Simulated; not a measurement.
# ZnNi: the effect of fixed moment

ZnNi:

```
Zn Ni
1.0
     2.75418    0.00000    0.00000
     0.00000    2.75418    0.00000
     0.00000    0.00000    3.21400
Zn Ni
1 1
Direct
  0.50000 0.50000 0.50000
  0.00000 0.00000 0.00000
```

Alike in all runs:

| Quantity | Value |
| --- | --- |
| Program | unnamed code |
| Task | single point |
| Functional | PBE |
| Potentials or basis | built-in PAW |
| Cutoff | 420 eV (not typed: the program's choice for these potentials) |
| k mesh | 8 × 8 × 7 |
| Occupations | fermi-dirac, width 0.05 eV |

Q: One run gave: energy over the lowest run 134.7 meV/atom; pressure 1.6 GPa. Which fixed moment did it use?
A. 0
B. 1
C. 1.5
D. 0.8
E. 2

A: D.

| fixed moment | spin | starting moments | energy over the lowest run (meV/atom) | pressure (GPa) |
| --- | --- | --- | --- | --- |
| 0 | collinear spin, program default start | - | 0.0 | -1.3 |
| 0.2 | collinear spin, ferromagnetic start | [0.0, 0.2] μB | 7.6 | -1.2 |
| 0.5 | collinear spin, ferromagnetic start | [0.0, 0.5] μB | 48.5 | -0.2 |
| 0.8 | collinear spin, ferromagnetic start | [0.0, 0.8] μB | 134.7 | 1.6 |
| 1 | collinear spin, ferromagnetic start | [0.0, 1.0] μB | 211.4 | 2.9 |
| 1.2 | collinear spin, ferromagnetic start | [0.0, 1.2] μB | 297.1 | 4.3 |
| 1.5 | collinear spin, ferromagnetic start | [0.0, 1.5] μB | 470.9 | 6.8 |
| 2 | collinear spin, ferromagnetic start | [0.0, 2.0] μB | 939.3 | 13.8 |

Caveats: the total moment is fixed, so each spin has its own Fermi level; the thresholds are loose for stress.

Cost: 8 timed runs behind this (PBE single point; inputs of 2 atoms) needed 0.94 to 2.4 s of wall time each (median 1.9 s), on 2 threads of AMD EPYC 7R13 (Zen 3). Launch command: `dft run input.yaml --threads 2 --pin off --max-ram 5632MiB --backend cpu --events-out ev --progress --plain --runs-dir out`. The hosts were shared with other jobs. The program was a development build.
